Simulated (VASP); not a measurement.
Crystal: TiW.

```
W Ti
1.0
     1.59373   -2.25463    0.00000
     1.59373    2.25463    0.00000
     0.00000    0.00000    4.46812
W Ti
1 1
Direct
  0.50000 0.50000 0.50000
  0.00000 0.00000 0.00000
```

The cell comes from a database or a generator and needn't be the stable form of this composition.

| Property | Result |
| --- | --- |
| Program | VASP 6.6.1 |
| Task | single point |
| Functional | PBEsol |
| Potentials or basis | VASP PAW PBE potentials, release 64 (W_sv, Ti_sv) |
| Cutoff | 520 eV |
| k mesh | 10 × 10 × 6 |
| Occupations | fermi-dirac, width 0.05 eV |
| Spin | no spin polarisation |

On this cell: pressure -5.1 GPa; largest force under 0.003 eV/Å; band gap on the k mesh none (metal or under the smearing width).

The same run follows on a disturbed copy (atoms moved at random, drawn with an rms of 0.05 Å):

```
CELL_PARAMETERS angstrom
1.59373 -2.25463 0.00000
1.59373 2.25463 0.00000
0.00000 0.00000 4.46812
ATOMIC_POSITIONS crystal
W 0.51785 0.48897 0.50086
Ti 0.00599 0.01362 0.98539
```

Problem. What changes?

Solution. The energy (extrapolated to zero smearing) moves by +14.4 meV/atom; pressure -4.6 GPa; largest force 0.570 eV/Å; band gap on the k mesh none (metal or under the smearing width).

Forces in eV/Å, atoms in the order of the input:
```
W    0.126  0.249 -0.497
Ti  -0.126 -0.249  0.497
```

Stress tensor (GPa, compression positive):
```
-4.79 -0.08 -0.06
-0.08 -4.26 -0.21
-0.06 -0.21 -4.87
```

Caveats: the PAW data sets were made with another functional, which shifts forces and pressure a little.

Of two timed runs behind this (PBEsol single point; inputs of 2 atoms), the shorter took 32 s of wall time and the longer 68 s, on one MPI rank of Intel Xeon 6975P-C (Granite Rapids). Launch command: `mpirun -np 1 vasp_std > vasp.out`. The hosts were shared with other jobs.
